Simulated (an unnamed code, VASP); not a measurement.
# ScHO2: VASP beside the unnamed code

```xyz
8
Lattice="3.4244 0.0000 0.0000 0.6067 3.8356 0.0000 1.0510 0.3457 7.1341" Properties=species:S:1:pos:R:3 pbc="T T T"
Sc    2.2996    3.2005    2.1857
Sc    2.8488    0.9568    4.8766
O     3.9652    3.3085    1.1652
O     1.1814    0.9020    6.0009
O     3.4461    2.9016    4.0828
O     1.6045    1.2692    3.0765
H     1.1123    0.4555    6.9602
H     0.8963    1.9806    3.4738
```

Change from the starting cell: volume scaled by 1.02.

Alike in both runs: task single point; functional PBE; k mesh 8 × 7 × 4; occupations fermi-dirac, width 0.05 eV; no spin polarisation.

```csv
,VASP,unnamed code
version,VASP 6.6.1,unnamed code
potentials or method,"VASP PAW PBE potentials, release 64 (Sc_sv, O, H)",unnamed-code PAW
plane-wave cutoff (eV),520,420
valence electrons in the cell,48,48
```

The unnamed code gave:

| Quantity | Value |
| --- | --- |
| gap on the k mesh at the Fermi level (eV) | 4.42 |
| least direct gap on the mesh (eV) | 4.47 |
| pressure (GPa) | -2.4 |
| largest component of the traceless stress (GPa) | 0.44 |
| rms of the force components (eV/Å) | 0.099 |

Task: Which values does VASP return?

Result: gap on the k mesh at the Fermi level (eV): 4.41; least direct gap on the mesh (eV): 4.45; pressure (GPa): -1.8; largest component of the traceless stress (GPa): 0.26; rms of the force components (eV/Å): 0.069.

Atom by atom the forces differ by 0.037 eV/Å (rms over components).

Caveats: an odd mesh through Γ misses points on the zone boundary, where band edges often lie (VASP); odd divisions of the mesh miss points on the zone boundary, where band edges often lie, so the gap on the mesh can be too wide (unnamed code); the pressure holds a Pulay correction of +0.6 GPa for the finite cutoff (unnamed code).

How long it took:

- unnamed code: 8.4 s of wall time on 4 threads of an Arm Neoverse V2, started by `dft run input.yaml --threads 4 --pin off --max-ram 10240MiB --backend cpu --events-out ev --progress --plain --runs-dir out`.

Each time is that of a single run on a shared host, so it is rough. A run may also have computed things that aren't shown. The unnamed code was a development build. These times show the scale of the cost.
